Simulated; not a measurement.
The system is KMnF3.

```
Mn K F
1.0
     4.18930    0.00000    0.00000
     0.00000    4.18930    0.00000
     0.00000    0.00000    4.18930
Mn K F
1 1 3
Direct
  0.00000 0.00000 0.00000
  0.50000 0.50000 0.50000
  0.00000 0.00000 0.50000
  0.00000 0.50000 0.00000
  0.50000 0.00000 0.00000
```

Alike in all runs: program unnamed; functional PBEsol; potentials or basis built-in PAW; cutoff 420 eV (not typed: the program's choice for these potentials); k mesh 5 × 5 × 5; occupations fermi-dirac, width 0.05 eV.

Problem. Only the start or the spin constraint differs. Which run ends lowest in energy?
A. collinear spin, ferromagnetic start of up to 5 μB; fixed moment 5
B. collinear spin, program default start; fixed moment 0
C. collinear spin, ferromagnetic start of up to 4 μB; fixed moment 4
D. collinear spin, ferromagnetic start of up to 3 μB; fixed moment 3
E. collinear spin, ferromagnetic start of up to 2 μB; fixed moment 2
F. collinear spin, ferromagnetic start of up to 1 μB; fixed moment 1

Solution. A.

```csv
start,free energy over the lowest (meV/atom),net moment (μB),site or absolute moments (μB),gap
"collinear spin, ferromagnetic start of up to 6 μB; fixed moment 6",788.3,6.00,Mn +4.18; K +0.04; F +0.26,-
"collinear spin, ferromagnetic start of up to 1 μB; fixed moment 1",522.3,1.00,Mn +0.80; K -0.00; F +0.02,-
"collinear spin, ferromagnetic start of up to 4 μB; fixed moment 4",150.1,4.00,Mn +3.38; K -0.00; F +0.04,-
"collinear spin, ferromagnetic start of up to 2 μB; fixed moment 2",442.2,2.00,Mn +1.73; K -0.00; F +0.01,-
"collinear spin, ferromagnetic start of up to 3 μB; fixed moment 3",307.8,3.00,Mn +2.58; K -0.00; F +0.02,-
"collinear spin, ferromagnetic start of up to 5 μB; fixed moment 5",0.0,5.00,Mn +4.15; K +0.00; F +0.08,-
"collinear spin, ferromagnetic start of up to 8 μB; fixed moment 8",2792.7,8.00,Mn +4.23; K +0.16; F +0.62,-
"collinear spin, program default start; fixed moment 0",574.3,0.00,-,-
```

All polarised runs hold their moment fixed, so the table maps the energy against it. A still lower state may exist.

Caveats: the total moment is fixed, so each spin has its own Fermi level; a cell with one magnetic atom can't hold antiferromagnetic order, which such compounds often take (some runs).

Run times: 8 timed runs behind this (PBEsol single point; inputs of 5 atoms) took 2.9 to 7.9 s of wall time each (median 6.1 s), on one thread of Intel Xeon at 2.3 GHz. Launch command: `dft run input.yaml --threads 1 --pin off --max-ram 3584MiB --backend cpu --events-out ev --progress --plain --runs-dir out`. The hosts were shared, and the program was a development build.
